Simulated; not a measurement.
## TmSb: relaxation of cell and atoms with PBEsol+U

The system is TmSb.

```
Tm Sb
1.0
     0.00000    3.05270    3.05270
     3.05270    0.00000    3.05270
     3.05270    3.05270    0.00000
Tm Sb
1 1
Direct
  0.50000 0.50000 0.50000
  0.00000 0.00000 0.00000
```

* Program: an electronic-structure code
* Task: relaxation of cell and atoms
* Functional: PBEsol
* Potentials or basis: built-in PAW
* Cutoff: 420 eV (not typed: the program's choice for these potentials)
* k mesh: 8 × 8 × 8
* Occupations: fermi-dirac, width 0.05 eV
* Spin: collinear spin, ferromagnetic start
* Starting moments: [2.0, 0.0] μB
* Hubbard terms: Tm f U = 4 eV
* Hubbard projectors: ortho-atomic (the default)
* Double counting: fll (the default)

```json
{
  "Relaxed volume": "29.50 Å³/atom",
  "Relaxed cell": "a = 4.370 Å, b = 4.370 Å, c = 4.370 Å, α = 60.00°, β = 60.00°, γ = 60.00°",
  "Space group after relaxing (to 0.05 Å)": "Fm-3m (No. 225)",
  "Energy gained by relaxing": "5.4 meV/atom",
  "Ionic steps": "5",
  "Pressure after relaxing": "0.0 GPa",
  "Band gap on the k mesh": "none (metal or under the smearing width)",
  "Net moment": "1.21 μB per cell",
  "Absolute moment": "1.22 μB per cell",
  "Site moments": "Tm +1.19; Sb -0.00 μB"
}
```

Step by step:
| step | energy change (eV) | largest force (eV/Å) | volume (Å³) |
| --- | --- | --- | --- |
| 1 | 0.0000 | 0.0000 | 56.90 |
| 2 | -0.0086 | 0.0000 | 59.72 |
| 3 | -0.0102 | 0.0000 | 59.01 |
| 4 | -0.0109 | 0.0000 | 59.01 |
| 5 | -0.0109 | 0.0000 | 59.01 |

Final structure:
```
Tm Sb
1.0
     0.00000    3.09005    3.09005
     3.09005    0.00000    3.09005
     3.09005    3.09005    0.00000
Tm Sb
1 1
Direct
  0.50000 0.50000 0.50000
  0.00000 0.00000 0.00000
```

Levels at points of the mesh, in eV from the Fermi level:
Spin up:
```tsv
k point	band 18	band 19	band 20	band 21	band 22	band 23
(0.00, 0.00, 0.00)	1.66	1.66	1.66	2.75	2.75	2.75
(0.00, 0.00, -0.50)	-1.44	-0.71	-0.71	4.30	4.91	5.12
(0.00, -0.50, -0.50)	-1.46	0.19	0.19	0.89	3.26	4.83
```
Spin down:
```
             k point  band 16  band 17  band 18  band 19  band 20  band 21  band 22  band 23
  (0.00, 0.00, 0.00)    -0.60     1.79     1.79     1.79     2.86     2.86     2.86     3.43
 (0.00, 0.00, -0.50)    -0.70    -0.36    -0.33    -0.33     3.48     4.40     5.05     5.27
(0.00, -0.50, -0.50)    -0.48    -0.35     0.38     0.38     0.97     3.33     3.52     4.85
```

Eigenvalues of the final occupation matrices:
```csv
site,spin,trace,eigenvalues
site 1,1,6.96,0.99 0.99 0.99 1.00 1.00 1.00 1.00
site 1,2,5.79,0.00 0.94 0.94 0.94 0.99 0.99 0.99
```

It took 77 s on 2 threads of Arm Neoverse V2 (shared host), peak memory 0.86 GiB.

Caveat: the magnetic or orbital state may not be the lowest; the plane-wave basis is chosen anew once the cell has moved, so the energies of steps on either side of that aren't comparable; spin-orbit coupling is left out, which moves the levels of the heavy elements; the PAW data sets come from PBE, with cores solved anew for the run's functional, which leaves a small shift of forces and pressure. The state reached can hang on the start; a lower one may exist.
